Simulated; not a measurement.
**InSe (R3m): from the listed cell to zero pressure**

Aim: the volume at which the pressure of InSe (R3m) vanishes.

The COD entry's cell or inner coordinates are ideal or old and differ from later refinements, so a difference from it is no clean test against experiment.

Computed with an electronic-structure code (DFT PBE, scalar-relativistic, plane waves, PAW, unless a step's input says otherwise).

The runs add the D3(BJ) dispersion term to the functional named.

**Measured values to compare with.**

From “High Broad‐Band Photoresponsivity of Mechanically Formed InSe–Graphene van der Waals Heterostructures”, 2015, pmc:4768130, for a bulk crystal of InSe: lattice constant a 4.002 Å.

How close the calculation comes is told below.

**1. The system as given**

It takes space group R3m (No. 160, trigonal). Conventional cell: a = 4.000 Å, b = 4.000 Å, c = 25.320 Å, α = 90.00°, β = 90.00°, γ = 120.00°. Around In (site symmetry 3m) lie 3 Se at 2.64 Å and 1 In at 2.82 Å. In (site symmetry 3m) has 3 Se at 2.63 Å and 1 In at 2.82 Å as nearest neighbours. Se (site symmetry 3m) is surrounded by 3 In at 2.64 Å. Se (site symmetry 3m) has 3 In at 2.63 Å as nearest neighbours.

As a file:

```cif
data_structure
_symmetry_space_group_name_H-M 'R3m:H'
_symmetry_Int_Tables_number 160
_cell_length_a 4.0000
_cell_length_b 4.0000
_cell_length_c 25.3200
_cell_angle_alpha 90.000
_cell_angle_beta 90.000
_cell_angle_gamma 120.000
_cell_volume 350.84
loop_
_atom_site_label
_atom_site_type_symbol
_atom_site_symmetry_multiplicity
_atom_site_Wyckoff_symbol
_atom_site_fract_x
_atom_site_fract_y
_atom_site_fract_z
_atom_site_occupancy
In1 In 3 a 0.00000 0.00000 0.00000 1
In2 In 3 a 0.66667 0.33333 0.22193 1
Se1 Se 3 a 0.33333 0.66667 0.05017 1
Se2 Se 3 a 0.00000 0.00000 0.17190 1
```

**2. First run, at the start cell**

The input, input.yaml:

```yaml
crystal:
  lattice:
    - [2.0, 1.1547005384, 8.44]
    - [-2.0, 1.1547005384, 8.44]
    - [0.0, -2.3094010768, 8.44]
  atoms:
    - { symbol: In, position: [0.0, 0.0, 0.0] }
    - { symbol: In, position: [0.1114, 0.1114, 0.1114] }
    - { symbol: Se, position: [0.6165, 0.6165, 0.6165] }
    - { symbol: Se, position: [0.8281, 0.8281, 0.8281] }
basis:
  ecutwfc: 420
  ecutrho_ratio: 4
kpoints:
  mp_grid: { grid: [12, 12, 12] }
hamiltonian:
  xc: pbe
  dispersion: d3bj
scf:
  occupations: { method: gaussian, width: 0.05 }
output:
  forces: true
  stress: true
  eigenvalues: true
relax:
  f_tol: 0.01
  max_steps: 60
  cell: { stress_tol: 0.04 }
```

On the command line:

```sh
dft run input.yaml --threads 2 --pin off --max-ram 5120MiB --backend cpu --events-out ev --progress --plain --runs-dir out
```

Output:

```text
Warning: RAYON_NUM_THREADS=2 ignored (pool sized by the plan → 2); use --threads N
basis.fft_grid_basis auto: the FFT boxes are laid along the combinations [[1, 0, -1], [0, 1, -1], [0, 0, 1]] of the cell's own vectors, 4.000, 4.000 and 8.750 Å long. The dense box has 27×27×60 points. Along the cell's own vectors, as sized, it would have 60×60×60, 4.94 times as many. Of the 6 symmetry operations that the crystal satisfies within crystal.symmetry.tolerance (time reversal apart; of a slab, those that keep its plane) the dense box along the cell's own vectors carries 6, and the one as laid loses 4 of those. basis.fft_grid_basis: typed keeps the cell's own vectors: state it where this run's energies or levels are differenced outside the engine with another run's, or held beside a run that keeps those vectors.
Engine: dft, x86_64-unknown-linux-gnu
Pseudopotentials: kind: paw
Pseudopotential: In, paw, valence charge 13, recommended cutoff 420 eV (normal), In.paw
Pseudopotential: Se, paw, valence charge 16, recommended cutoff 420 eV (normal), Se.paw
Functional definition: PBE
  parameter kappa = 0.804
  parameter beta = 0.06672455060314922
  exchange = pbe_x(kappa = kappa, mu = beta*pi^2/3)
  correlation = pbe_c(beta = beta)
Crystal: 4 atoms, lattice volume = 116.948 Å³
Basis set: ecut = 420 eV, 2309 PW (Γ), FFT grids on a1−a3, a2−a3, a3, exchange–correlation on 54×54×120 points (8 copies of the dense FFT grid, shifted against one another)
Bands: 35, of which v1, the nominal top of the filled ones, is band 29 counted from 1 (28 counted from 0)
Symmetry: 6 space group operations
Space group: R3m (ITA 160), of the structure as read, at distance tolerance 4.9e-5 Å
k-points: 189 of 1728 (time reversal used)
Non-local potential: In, projectors of the file, l = 0: 2, l = 1: 2, l = 2: 2, l = 3: 2
Non-local potential: Se, projectors of the file, l = 0: 2, l = 1: 2, l = 2: 3, l = 3: 1
PAW form: soft (Blöchl's): semilocal exchange-correlation on the pseudo side does not see the compensation charge
PAW one-centre angular grid: In, 590 points (default); XC on 64 Gauss nodes
PAW one-centre angular grid: Se, 590 points (default); XC on 64 Gauss nodes
Initial density: superposition of atomic densities (neutral atoms: chi_scale 0, normalization atom), corrected by the library's trained network
Initial wavefunctions: pseudopotential atomic-orbital guess
Functional: x = pbe(κ = 0.804, μ = 0.2195149727645171), c = pbe(β = 0.06672455060314922)
SCF iter   1: F=—  HF=-22137.070075 eV  |F-HF|=—  |Δ(HF+E_count)|=         —  Δρ=1.74e-3  dr2=1.09e-2  ethr=1.77e-3  ⟨swp⟩=6.7  Hψ=26965  notcnv=0
preconditioner: auto → Resta (q_TF=auto, 2.427 Å⁻¹)  ε∞=3.3  [insulator: Δε(μ)=0.436 eV  Ē_g=13.994 eV  σ=0.050 eV  W_gap=1.00  n_scr=30 (ndim 8)  ℏωp=21.2 eV  f_vac=0.086  D(μ)=0.00/eV (n_scr^D=0)  ε∞_Penn≈3.3]
SCF iter   2: F=—  HF=-22137.065828 eV  |F-HF|=—  |Δ(HF+E_count)|=   4.25e-3  Δρ=7.95e-4  dr2=6.36e-4  ethr=1.87e-5  ⟨swp⟩=2.0  Hψ=12367  notcnv=0  defer=156
SCF iter   3: F=—  HF=-22137.065846 eV  |F-HF|=—  |Δ(HF+E_count)|=   1.76e-5  Δρ=3.89e-4  dr2=1.65e-4  ethr=1.10e-6  ⟨swp⟩=2.0  Hψ=9754  notcnv=0  defer=156
SCF iter   4: F=—  HF=-22137.065939 eV  |F-HF|=—  |Δ(HF+E_count)|=   9.39e-5  Δρ=1.03e-4  dr2=1.47e-5  ethr=2.85e-7  ⟨swp⟩=2.7  Hψ=9433  notcnv=0  defer=156
SCF iter   5: F=—  HF=-22137.065940 eV  |F-HF|=—  |Δ(HF+E_count)|=   5.24e-7  Δρ=2.61e-5  dr2=1.68e-6  ethr=2.54e-8  ⟨swp⟩=2.0  Hψ=11873  notcnv=0  defer=156
SCF iter   6: F=—  HF=-22137.065941 eV  |F-HF|=—  |Δ(HF+E_count)|=   1.04e-6  Δρ=9.02e-6  dr2=1.34e-7  ethr=2.90e-9  ⟨swp⟩=2.0  Hψ=11873  notcnv=0  defer=156
SCF iter   7: F=-22137.065941 eV  HF=-22137.065941 eV  |F-HF|=6.91e-9  |Δ(HF+E_count)|=   2.12e-7  Δρ=1.98e-6  dr2=5.34e-9  ethr=1.72e-10  ⟨swp⟩=8.3  Hψ=25032  notcnv=0
SCF 1 converged in 7 iterations: F = -22137.065941 eV  dr2 = 5.34e-9
relax step   1: F+E_penalty+E_count = -22137.06594116 eV  Δ(F+E_penalty+E_count) = +0.000e0 eV  max|allowed force component| = 3.714e-1 eV/Å  Δτ_max = 0.0000 Å  P = +0.965 GPa  Ω = 116.948 Å³  (7 SCF iters, dr2 threshold 1.00e-7 eV, accepted)
Crystal: 4 atoms, lattice volume = 116.999 Å³
Basis set: ecut = 420 eV, 2295 PW (Γ), FFT grids on a1−a3, a2−a3, a3, exchange–correlation on 54×54×120 points (8 copies of the dense FFT grid, shifted against one another)
Initial density: handed on by an earlier stage of this run
Initial wavefunctions: those handed on with the density
iter 1 solved again at ethr=5.37e-5 eV; its pass at ethr=3.10e-3 eV (dr2=3.11e-2 eV) is discarded
SCF iter   1: F=—  HF=-22137.066145 eV  |F-HF|=—  |Δ(HF+E_count)|=         —  Δρ=4.82e-3  dr2=3.31e-2  ethr=5.37e-5  ⟨swp⟩=2.0  Hψ=33249  notcnv=0
preconditioner: auto → Resta (q_TF=auto, 2.427 Å⁻¹)  ε∞=3.3  [insulator: Δε(μ)=0.420 eV  Ē_g=13.880 eV  σ=0.050 eV  W_gap=1.00  n_scr=30 (ndim 8)  ℏωp=21.2 eV  f_vac=0.070  D(μ)=0.00/eV (n_scr^D=0)  ε∞_Penn≈3.3]
SCF iter   2: F=—  HF=-22137.057579 eV  |F-HF|=—  |Δ(HF+E_count)|=   8.57e-3  Δρ=1.85e-3  dr2=3.26e-3  ethr=5.37e-5  ⟨swp⟩=3.1  Hψ=12532  notcnv=0  defer=1
SCF iter   3: F=—  HF=-22137.056817 eV  |F-HF|=—  |Δ(HF+E_count)|=   7.62e-4  Δρ=7.41e-4  dr2=6.14e-4  ethr=5.61e-6  ⟨swp⟩=2.9  Hψ=12286  notcnv=0  defer=1
SCF iter   4: F=—  HF=-22137.056834 eV  |F-HF|=—  |Δ(HF+E_count)|=   1.74e-5  Δρ=1.78e-4  dr2=5.70e-5  ethr=1.06e-6  ⟨swp⟩=2.0  Hψ=11851  notcnv=0  defer=1
SCF iter   5: F=—  HF=-22137.056846 eV  |F-HF|=—  |Δ(HF+E_count)|=   1.18e-5  Δρ=6.21e-5  dr2=6.59e-6  ethr=9.83e-8  ⟨swp⟩=2.0  Hψ=12094  notcnv=0  defer=1
SCF iter   6: F=—  HF=-22137.056848 eV  |F-HF|=—  |Δ(HF+E_count)|=   1.51e-6  Δρ=2.03e-5  dr2=7.68e-7  ethr=1.14e-8  ⟨swp⟩=2.0  Hψ=12094  notcnv=0  defer=1
SCF iter   7: F=-22137.056849 eV  HF=-22137.056849 eV  |F-HF|=1.67e-8  |Δ(HF+E_count)|=   9.56e-7  Δρ=6.65e-6  dr2=4.75e-8  ethr=6.90e-10  ⟨swp⟩=5.9  Hψ=28797  notcnv=0
SCF 2 converged in 7 iterations: F = -22137.056849 eV  dr2 = 4.75e-8
relax step   2: F+E_penalty+E_count = -22137.05684868 eV  Δ(F+E_penalty+E_count) = +9.092e-3 eV  max|allowed force component| = 6.577e-1 eV/Å  Δτ_max = 0.0647 Å  P = -0.526 GPa  Ω = 116.999 Å³  energy of the carried Pulay correction = -9.618e-6 eV  (7 SCF iters, dr2 threshold 4.00e-7 eV, rejected (line search))
Crystal: 4 atoms, lattice volume = 117.648 Å³
Basis set: ecut = 420 eV, 2307 PW (Γ), FFT grids on a1−a3, a2−a3, a3, exchange–correlation on 54×54×120 points (8 copies of the dense FFT grid, shifted against one another)
iter 1 solved again at ethr=3.20e-5 eV; its pass at ethr=3.10e-3 eV (dr2=1.86e-2 eV) is discarded
SCF iter   1: F=—  HF=-22137.087027 eV  |F-HF|=—  |Δ(HF+E_count)|=         —  Δρ=3.12e-3  dr2=1.83e-2  ethr=3.20e-5  ⟨swp⟩=1.8  Hψ=30518  notcnv=0
preconditioner: auto → Resta (q_TF=auto, 2.425 Å⁻¹)  ε∞=3.3  [insulator: Δε(μ)=0.400 eV  Ē_g=13.912 eV  σ=0.050 eV  W_gap=1.00  n_scr=30 (ndim 8)  ℏωp=21.1 eV  f_vac=0.081  D(μ)=0.00/eV (n_scr^D=0)  ε∞_Penn≈3.3]
SCF iter   2: F=—  HF=-22137.082613 eV  |F-HF|=—  |Δ(HF+E_count)|=   4.41e-3  Δρ=1.06e-3  dr2=1.10e-3  ethr=3.16e-5  ⟨swp⟩=2.5  Hψ=11215  notcnv=0
SCF iter   3: F=—  HF=-22137.082349 eV  |F-HF|=—  |Δ(HF+E_count)|=   2.64e-4  Δρ=4.54e-4  dr2=2.45e-4  ethr=1.90e-6  ⟨swp⟩=3.0  Hψ=12277  notcnv=0
SCF iter   4: F=—  HF=-22137.082340 eV  |F-HF|=—  |Δ(HF+E_count)|=   9.22e-6  Δρ=1.08e-4  dr2=2.30e-5  ethr=4.22e-7  ⟨swp⟩=2.0  Hψ=11340  notcnv=0
SCF iter   5: F=—  HF=-22137.082334 eV  |F-HF|=—  |Δ(HF+E_count)|=   5.53e-6  Δρ=4.07e-5  dr2=2.78e-6  ethr=3.97e-8  ⟨swp⟩=2.0  Hψ=12096  notcnv=0
SCF iter   6: F=—  HF=-22137.082336 eV  |F-HF|=—  |Δ(HF+E_count)|=   1.95e-6  Δρ=1.29e-5  dr2=2.87e-7  ethr=4.80e-9  ⟨swp⟩=2.0  Hψ=12096  notcnv=0
SCF iter   7: F=—  HF=-22137.082336 eV  |F-HF|=—  |Δ(HF+E_count)|=   3.59e-7  Δρ=4.75e-6  dr2=2.32e-8  ethr=4.96e-10  ⟨swp⟩=3.0  Hψ=12026  notcnv=0
SCF iter   8: F=—  HF=-22137.082336 eV  |F-HF|=—  |Δ(HF+E_count)|=   1.97e-8  Δρ=1.01e-6  dr2=1.47e-9  ethr=4.01e-11  ⟨swp⟩=2.0  Hψ=10260  notcnv=0
SCF iter   9: F=—  HF=-22137.082336 eV  |F-HF|=—  |Δ(HF+E_count)|=   3.04e-9  Δρ=2.94e-7  dr2=1.37e-10  ethr=2.53e-12  ⟨swp⟩=2.0  Hψ=12096  notcnv=0
SCF iter  10: F=—  HF=-22137.082336 eV  |F-HF|=—  |Δ(HF+E_count)|=  1.89e-10  Δρ=1.40e-7  dr2=4.31e-11  ethr=1.00e-12  ⟨swp⟩=6.0  Hψ=30634  notcnv=0
SCF iter  11: F=-22137.082336 eV  HF=-22137.082336 eV  |F-HF|=7.28e-12  |Δ(HF+E_count)|=  7.28e-12  Δρ=4.36e-8  dr2=2.99e-12  ethr=1.00e-12  ⟨swp⟩=6.0  Hψ=30162  notcnv=0
the search or the solves at the SCF's close seem to have found levels that the self-consistency loop had missed (the run counts 1). By its estimate they hold under 1e-12 electrons; where the run keeps them, the occupations were computed again with them
SCF 3 converged in 11 iterations: F = -22137.082336 eV  dr2 = 2.99e-12
relax step   3: F+E_penalty+E_count = -22137.08233644 eV  Δ(F+E_penalty+E_count) = -1.640e-2 eV  max|allowed force component| = 3.297e-3 eV/Å  Δτ_max = 0.0315 Å  P = -0.014 GPa  Ω = 117.648 Å³  energy of the carried Pulay correction = -1.309e-4 eV  (11 SCF iters, accepted)
[... 10 lines left out ...]
relax step   4: F+E_penalty+E_count = -22137.08322289 eV  Δ(F+E_penalty+E_count) = -8.865e-4 eV  max|allowed force component| = 1.418e-2 eV/Å  Δτ_max = 0.0141 Å  P = -0.016 GPa  Ω = 117.188 Å³  energy of the carried Pulay correction = -4.495e-5 eV  (6 SCF iters, dr2 threshold 1.26e-7 eV, accepted)
[... 9 lines left out ...]
relax step   5: F+E_penalty+E_count = -22137.08331726 eV  Δ(F+E_penalty+E_count) = -9.436e-5 eV  max|allowed force component| = 5.819e-3 eV/Å  Δτ_max = 0.0019 Å  P = -0.007 GPa  Ω = 117.275 Å³  energy of the carried Pulay correction = -6.123e-5 eV  (5 SCF iters, dr2 threshold 3.19e-8 eV, accepted)
Initial wavefunctions: pseudopotential atomic-orbital guess (no wavefunctions were taken with the density)
iter 1 solved again at ethr=3.81e-7 eV; its pass at ethr=3.10e-3 eV (dr2=2.21e-4 eV) is discarded
SCF iter   1: F=—  HF=-22137.080110 eV  |F-HF|=—  |Δ(HF+E_count)|=         —  Δρ=2.94e-4  dr2=2.60e-6  ethr=3.81e-7  ⟨swp⟩=3.0  Hψ=40476  notcnv=0
preconditioner: auto → Resta (q_TF=auto, 2.426 Å⁻¹)  ε∞=3.3  [insulator: Δε(μ)=0.294 eV  Ē_g=13.914 eV  σ=0.050 eV  W_gap=1.00  n_scr=30 (ndim 8)  ℏωp=21.1 eV  f_vac=0.078  D(μ)=0.00/eV (n_scr^D=0)  ε∞_Penn≈3.3]
SCF iter   2: F=—  HF=-22137.082512 eV  |F-HF|=—  |Δ(HF+E_count)|=   2.40e-3  Δρ=1.48e-4  dr2=5.82e-7  ethr=4.48e-9  ⟨swp⟩=2.2  Hψ=9510  notcnv=0
SCF iter   3: F=—  HF=-22137.083367 eV  |F-HF|=—  |Δ(HF+E_count)|=   8.56e-4  Δρ=1.71e-5  dr2=5.55e-8  ethr=1.00e-9  ⟨swp⟩=3.1  Hψ=11433  notcnv=0
SCF iter   4: F=—  HF=-22137.083378 eV  |F-HF|=—  |Δ(HF+E_count)|=   1.07e-5  Δρ=3.49e-6  dr2=7.96e-9  ethr=9.56e-11  ⟨swp⟩=2.0  Hψ=12096  notcnv=0
SCF iter   5: F=—  HF=-22137.083379 eV  |F-HF|=—  |Δ(HF+E_count)|=   3.48e-7  Δρ=1.22e-6  dr2=1.89e-9  ethr=1.37e-11  ⟨swp⟩=2.0  Hψ=8216  notcnv=0
SCF iter   6: F=—  HF=-22137.083379 eV  |F-HF|=—  |Δ(HF+E_count)|=   3.42e-8  Δρ=3.80e-7  dr2=3.23e-10  ethr=3.26e-12  ⟨swp⟩=2.1  Hψ=8566  notcnv=0
SCF iter   7: F=—  HF=-22137.083379 eV  |F-HF|=—  |Δ(HF+E_count)|=  9.75e-10  Δρ=1.22e-7  dr2=3.62e-11  ethr=1.00e-12  ⟨swp⟩=2.0  Hψ=8145  notcnv=0
SCF iter   8: F=-22137.083379 eV  HF=-22137.083379 eV  |F-HF|=3.64e-12  |Δ(HF+E_count)|=  8.37e-11  Δρ=3.36e-8  dr2=2.45e-12  ethr=1.00e-12  ⟨swp⟩=6.0  Hψ=26410  notcnv=0
SCF 6 converged in 8 iterations: F = -22137.083379 eV  dr2 = 2.45e-12
relax step   6: F+E_penalty+E_count = -22137.08337854 eV  Δ(F+E_penalty+E_count) = -6.129e-5 eV  max|allowed force component| = 5.708e-3 eV/Å  Δτ_max = 0.0000 Å  P = -0.008 GPa  Ω = 117.275 Å³  stress off target by 2.37e-2 GPa  SCF on the basis re-selected at this cell (its energy is not comparable with the rows above)  (8 SCF iters)
basis re-selected at this cell: Δ(F+E_penalty+E_count) = -6.129e-5 eV, ΔP = -0.001 GPa vs the last step (what re-selecting the basis moved, of the pressure what is left beyond the Pulay correction that the steps carried, after the strain that the cell walked since its last selection, with what the two solves' SCF thresholds leave and, on support functions, any second-order correction that the steps lacked; it is no measure of the basis error at this ecutwfc). This SCF's stress stands 2.37e-2 GPa from its target on what of the cell is left free (relax.cell.stress_tol is 4.00e-2 GPa) and its largest allowed force component is 5.71e-3 eV/Å (relax.f_tol is 1.00e-2 eV/Å): within both
SCF converged after 8 iterations
Free energy (F): -22137.083379 eV
Harris-Foulkes:  -22137.083379 eV  (|F-HF|=3.64e-12)
Internal energy: -22137.083379 eV  (E = F + TS)
E sigma→0 (E₀):  -22137.083379 eV
Fermi energy:    7.448552 eV
--- Per-component energies (eV) ---
  E_band       = -913.218427
  E_kinetic    = 722.358985
  E_local      = -7877.663112  (includes V_loc(G=0)·N_el)
  E_nonlocal   = -457.054486
  E_hartree    = 3631.364596
  E_xc         = -638.637954
  E_vxc        = -394.382578  (∫ρ·V_xc dr)
  E_paw        = -12132.682342  (= ΣΔE_a)
  E_vpaw       = -169.205345  (= ΣTr[D̂ρ^β])
  E_aug_tail   = -0.001156  (compensation charges beyond the density's cutoff)
  E_ewald      = -5383.569922
  E_disp       = -1.197987  (pairwise vdW)
  E_smearing   = -0.000000  (= −TS)
  E_closure    = -0.000000  (closes the sum)
  Σ components = -22137.083379   (vs F -22137.083379, Δ=0.00e0)
--- Forces (eV/Å), atoms counted from 1 ---
  atom   1  In    -0.00000000     0.00000000    -0.00273090
  atom   2  In     0.00000000     0.00000000     0.00208096
  atom   3  Se    -0.00000000    -0.00000000    -0.00505786
  atom   4  Se    -0.00000000    -0.00000000     0.00570784
  max |Σ_I F_I| component: 4.49e-8 eV/Å
--- Stress (GPa, compression-positive) ---
       -0.023471       0.000000       0.000000
        0.000000      -0.023471      -0.000000
        0.000000      -0.000000       0.023710
  P = ⅓ Tr σ = -0.0077 GPa (-0.077 kbar)
--- Band table (eV; the first three rows and the last of 189) ---
  k-point 0: bands = ["-40.1962", "-40.1962", "-40.1911", "-40.1911", "-40.1682", "-40.1682", "-40.1647", "-40.1647", "-40.1579", "-40.1549", "-7.5437", "-7.3556", "-7.3556", "-7.2710", "-7.2710", "-7.2642", "-7.2642", "-7.0883", "-7.0883", "-7.0590", "-6.2312", "-5.7717", "0.9442", "3.8956", "5.7080", "5.9133", "5.9133", "6.0525", "6.0525", "8.9839", "9.3089", "11.5369", "11.5369", "12.4056", "12.6769"]
  k-point 1: bands = ["-40.1962", "-40.1962", "-40.1911", "-40.1911", "-40.1682", "-40.1682", "-40.1648", "-40.1648", "-40.1579", "-40.1549", "-7.5433", "-7.3818", "-7.3546", "-7.2964", "-7.2663", "-7.2661", "-7.2608", "-7.1076", "-7.0889", "-7.0325", "-6.1557", "-5.7106", "0.9958", "3.7541", "5.3293", "5.7593", "5.8221", "5.9825", "6.1092", "9.1334", "9.6833", "11.1349", "11.6041", "12.3089", "12.6004"]
  k-point 2: bands = ["-40.1962", "-40.1962", "-40.1911", "-40.1911", "-40.1682", "-40.1682", "-40.1648", "-40.1648", "-40.1578", "-40.1549", "-7.5463", "-7.4380", "-7.3584", "-7.3528", "-7.2711", "-7.2534", "-7.2504", "-7.1252", "-7.0905", "-6.9982", "-5.9535", "-5.5441", "1.1289", "3.3499", "4.5441", "5.5067", "5.6012", "5.7907", "6.2234", "9.3218", "9.9358", "10.8852", "11.7541", "11.7897", "13.0020"]
  k-point 188: bands = ["-40.1962", "-40.1962", "-40.1911", "-40.1911", "-40.1682", "-40.1682", "-40.1648", "-40.1648", "-40.1579", "-40.1549", "-7.5439", "-7.3558", "-7.3558", "-7.2708", "-7.2708", "-7.2643", "-7.2643", "-7.0881", "-7.0881", "-7.0665", "-6.1016", "-5.9132", "1.3169", "2.9523", "5.8435", "5.8435", "6.1310", "6.1310", "7.3021", "7.5950", "9.3862", "11.4386", "11.4386", "12.8261", "12.8261"]
--- Relaxed structure (5 steps of the walk, 4 accepted, 1 SCFs on fresh bases) ---
  F+E_penalty+E_count = -22137.08337854 eV   max|allowed force component| = 5.708e-3 eV/Å   (the final SCF, on the basis selected at the relaxed cell)
  cell:  # Å, volume = 117.2746 Å³
    - [2.0192464413470868, 1.1658124764719355, 8.3029899444384]
    - [-2.0192464413470868, 1.1658124764719355, 8.3029899444384]
    - [2.8223253692954403e-34, -2.3316249529438693, 8.3029899444384]
  atoms:
    - { symbol: In, position: [-0.0003646153827957575, -0.0003646153827957575, -0.0003646153827957579] }
    - { symbol: In, position: [0.11173896310945297, 0.11173896310945297, 0.11173896310945296] }
    - { symbol: Se, position: [0.614802503848386, 0.614802503848386, 0.614802503848386] }
    - { symbol: Se, position: [0.8298231484249571, 0.8298231484249571, 0.8298231484249572] }
```

Wall time 3 min (2 threads of AMD EPYC 7R13 (Zen 3), shared host); peak memory 0.87 GiB.

Step by step:

```csv
step,energy from step 1 (meV/atom),largest force component (eV/Å),pressure (GPa),volume (Å³/atom)
1,0.0,0.371,0.96,29.237
2,2.3,0.658,-0.53,29.250
3,-4.1,0.003,-0.01,29.412
4,-4.3,0.014,-0.02,29.297
5,-4.3,0.006,-0.01,29.319
6,-4.4,0.006,-0.01,29.319
```

Step 1 is the start. Step 2 was tried and not accepted. Step 6 repeats the geometry before it on a plane-wave basis chosen anew for the final cell, which leaves the energy as it was. The run keeps the 6 symmetry operations that it found, so it can't reach a distortion that breaks them.

Result: volume 29.319 Å³/atom, pressure -0.01 GPa, gap on the mesh 0.29 eV.

**3. Summary of results**

```
         quantity                                                                        value
           volume                                                               29.319 Å³/atom
         pressure                                                                    -0.01 GPa
conventional cell  a = 4.038 Å, b = 4.038 Å, c = 24.909 Å, α = 90.00°, β = 90.00°, γ = 120.00°
  gap on the mesh                                                                      0.29 eV
```

The volume went from 29.24 to 29.32 Å³/atom (+0.3 %), where 0.01 GPa is left. Against the measured lattice constant a of InSe, 4.002 Å (“High Broad‐Band Photoresponsivity of Mechanically Formed InSe–Graphene van der Waals Heterostructures”, 2015, pmc:4768130), the calculated 4.038 Å is off by +0.9 %. The calculation has no thermal expansion or zero-point motion.
